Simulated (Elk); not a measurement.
# Na2S in Elk: the effect of functional

Crystal: Na2S.

```
S Na
1.0
     0.00000    3.27350    3.27350
     3.27350    0.00000    3.27350
     3.27350    3.27350    0.00000
S Na
1 2
Direct
  0.00000 0.00000 0.00000
  0.75000 0.75000 0.75000
  0.25000 0.25000 0.25000
```

Alike in all runs:

| Property | Result |
| --- | --- |
| Program | Elk 11.2.3 (patched build) |
| Task | band structure |
| Potentials or basis | APW+lo |
| rgkmax | 8 |
| k mesh | 7 × 7 × 7 |
| Occupations | fermi-dirac, width 0.05 eV |
| Spin | no spin polarisation |

```csv
functional,gap on the mesh (eV)
PBEsol,?
LDA,2.24
TB-mBJ,4.77
```

What does the run with functional PBEsol give?

gap on the mesh 2.36 eV.

Caveats: this is a model potential without an energy functional, so only levels have meaning (some runs).

Timing: 3 timed runs behind this (inputs of 3 atoms) took 5.3 to 14 s of wall time each, on 8 threads of AMD EPYC 9R45 (Zen 5). The hosts were shared with other jobs, which can slow a run.
